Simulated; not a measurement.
**NbSiAs: response to equal strain of all cell vectors**

One table from this session's results is given with a row withheld; the runs are named, their logs left out.

Method: DFT PBEsol, scalar-relativistic, plane waves, PAW.

2 further runs of the same task are left out: 2 set aside as unsound or not needed.

### Starting point

Symmetry: P4/nmm, No. 129, tetragonal system. The conventional cell has a = 3.476 Å, b = 3.476 Å, c = 7.872 Å, α = 90.00°, β = 90.00°, γ = 90.00°. Nb (site symmetry 4mm) is surrounded by 4 Si at 2.65 Å and 5 As at 2.68 to 2.80 Å. Si (site symmetry -4m2) is surrounded by 4 Si at 2.46 Å and 4 Nb at 2.65 Å. As (site symmetry 4mm) is surrounded by 5 Nb at 2.68 to 2.80 Å.

As a file:

```cif
data_structure
_symmetry_space_group_name_H-M 'P 1'
_symmetry_Int_Tables_number 1
_cell_length_a 3.4758
_cell_length_b 3.4758
_cell_length_c 7.8721
_cell_angle_alpha 90.000
_cell_angle_beta 90.000
_cell_angle_gamma 90.000
_cell_volume 95.11
loop_
_atom_site_label
_atom_site_type_symbol
_atom_site_fract_x
_atom_site_fract_y
_atom_site_fract_z
_atom_site_occupancy
Nb1 Nb 0.50000 0.00000 0.25463 1
Nb2 Nb 0.00000 0.50000 0.74537 1
Si1 Si 0.00000 0.00000 0.00000 1
Si2 Si 0.50000 0.50000 0.00000 1
As1 As 0.50000 0.00000 0.61093 1
As2 As 0.00000 0.50000 0.38907 1
```

This cell was relaxed beforehand with the same method: volume 15.85 Å³/atom, gap on the mesh none (metal).

The first run:

Input file input.yaml:

```yaml
crystal:
  lattice:
    - [3.4758124681, 0.0, 0.0]
    - [0.0, 3.4758124681, 0.0]
    - [0.0, 0.0, 7.8721342018]
  atoms:
    - { symbol: Nb, position: [0.5, 0.0, 0.2546312689] }
    - { symbol: Nb, position: [0.0, 0.5, 0.7453687311] }
    - { symbol: Si, position: [0.0, 0.0, 0.0] }
    - { symbol: Si, position: [0.5, 0.5, 0.0] }
    - { symbol: As, position: [0.5, 0.0, 0.6109265798] }
    - { symbol: As, position: [0.0, 0.5, 0.3890734202] }
basis:
  ecutwfc: 420
kpoints:
  mp_grid: { grid: [10, 10, 6] }
hamiltonian:
  xc: pbesol
scf:
  occupations: { method: gaussian, width: 0.1 }
output:
  forces: true
  stress: true
  eigenvalues: true
```

Command:

```console
$ dft run input.yaml --threads 1 --pin off --max-ram 2560MiB --backend cpu --events-out ev --progress --plain --runs-dir out
```

Among the steps run: Reference cell for the strains; Strain -2.0 %; Strain +2.0 %; At -4.0 %; At +4.0 %; At -6.0 %; Strain +6.0 %.

One table of the session follows, with a row left open; its other results are not shown here.

It belongs to the step «Energy and stress against strain (a metal throughout)». Lengths are those of the vectors of the cell that was run; stresses in GPa:

```
strain (%)  ΔE (meV/atom)  a (Å)  b (Å)  c (Å)
      -6.0          328.5  3.267  3.267  7.400
      -4.0              ?      ?      ?      ?
      -2.0           31.8  3.406  3.406  7.715
      +0.0            0.0  3.476  3.476  7.872
      +2.0           27.7  3.545  3.545  8.030
      +4.0          102.9  3.615  3.615  8.187
      +6.0          214.7  3.684  3.684  8.344
```

Estimate the missing values for strain (%) = -4.0.

Worked estimate for «ΔE (meV/atom)». A straight line through the neighbours (-6.0, 328.5) and (-2.0, 31.8) gives 328.5 + (31.8 − 328.5) × (-4.0 + 6.0) / (-2.0 + 6.0) = 180.2; a parabola fitted to 3 rows on both sides gives 141.3.

**Answer.** ΔE (meV/atom): 136.2; a (Å): 3.337; b (Å): 3.337; c (Å): 7.557. In «ΔE (meV/atom)» the line misses by +44.0 and the parabola by +5.1.

ΔE is over the unstrained cell. Stress in GPa, positive in compression, on the Cartesian axes of the input. 

Limits of these values: Warnings in the runs' records: stress scf threshold loose.

Wall times with 6 atoms in the input: PBEsol single point, 17 s on one thread of Arm Neoverse V1; PBEsol relaxation (6 runs), 58 s to 1.9 min each on one thread of Arm Neoverse V1; PBEsol cell relaxation, 78 s on one thread of Arm Neoverse V2. This isn't a like-for-like benchmark. The hosts were shared, and the program was a development build.
